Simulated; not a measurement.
From the elastic tensor of Zr3O to moduli and sound speeds

Method: DFT PBEsol, scalar-relativistic, plane waves, PAW. Settings: 420 eV plane-wave cutoff, Γ-centred 6×6×8 mesh, Fermi-Dirac smearing of 0.15 eV. No spin polarisation.

Symmetry: P6_322, No. 182, hexagonal system. Conventional cell: a = 5.584 Å, b = 5.584 Å, c = 5.168 Å, α = 90.00°, β = 90.00°, γ = 120.00°. Zr (site symmetry 2) is surrounded by 2 O at 2.25 Å. Around O (site symmetry 32) lie 6 Zr at 2.25 Å.

In a metal, frequencies and elastic constants depend on the k mesh and the smearing, soft modes and shear constants most. A semilocal functional can close a gap that the real compound has.

Relaxed-ion constants (GPa, on the Cartesian axes of the calculation):
```
213.1 114.5  94.9   0.0   0.0   0.0
114.5 213.1  94.9   0.0   0.0   0.0
 95.0  95.0 242.9   0.0   0.0   0.0
  0.0   0.0   0.0  77.0   0.0   0.0
  0.0   0.0   0.0   0.0  77.0   0.0
  0.0   0.0   0.0   0.0   0.0  49.3
```

Density 6.894 g/cm³; 8 atoms in 139.53 Å³.

The values that follow are for a polycrystal of randomly turned grains, by Hill's mean where one number stands.

With S = C⁻¹: B_V = (C11+C22+C33+2(C12+C13+C23))/9, G_V = (C11+C22+C33−C12−C13−C23+3(C44+C55+C66))/15, 1/B_R = S11+S22+S33+2(S12+S13+S23), 15/G_R = 4(S11+S22+S33−S12−S13−S23)+3(S44+S55+S66); Hill is their mean. Then v_l = √((B+4G/3)/ρ), v_t = √(G/ρ), v_m = [(2/v_t³+1/v_l³)/3]^(−1/3) and Θ = (ħ/k_B)·v_m·(6π²n/V)^(1/3) for n atoms in the volume V; E = 9BG/(3B+G), ν = (3B−2G)/(2(3B+G)) and A^U = 5G_V/G_R + B_V/B_R − 6.

- Bulk modulus, Voigt / Reuss / Hill: 142.0 / 141.9 / 141.9 GPa
- Shear modulus, Voigt / Reuss / Hill: 65.0 / 62.2 / 63.6 GPa
- Young's modulus: 166 GPa
- Poisson ratio: 0.305
- Pugh ratio B/G: 2.23 (over 1.75, the rule of thumb for ductile)
- Universal anisotropy index: 0.22
- Longitudinal and transverse sound speeds: 5735 and 3037 m/s
- Debye temperature from the mean sound speed: 390 K

Cost: 1 run of about 15 core-minutes, on Intel Xeon 6975P-C (Granite Rapids) (shared hosts).

Zr3O comes out as a moderately stiff metal, much stiffer than its zirconium host: the bulk and shear moduli are 141.9 and 63.6 GPa, against roughly 95 and 35 GPa for elemental zirconium. Stiffness is greatest along c, and the softest shear is the one within the basal plane, 49.3 GPa against 77.0 GPa for sliding basal layers over one another. Oxygen in octahedral interstices binds the zirconium layers above and below it through polar Zr 4d–O 2p bonds, which probably accounts for the stronger resistance to interlayer shear. The metallic Zr–Zr bonding that remains is less directional, in keeping with the Poisson ratio of 0.305 and the positive Cauchy pressures.

The tensor meets the Born criteria, so the crystal is stable against small homogeneous strains, though not necessarily against phonons at finite wavevector. The ductile reading of the Pugh ratio sits badly with the well-known embrittlement of zirconium by dissolved oxygen. The likely cause is that a ratio of elastic moduli contains neither the pinning of dislocations by interstitials nor the restriction of slip systems, which govern plasticity in hexagonal metals.
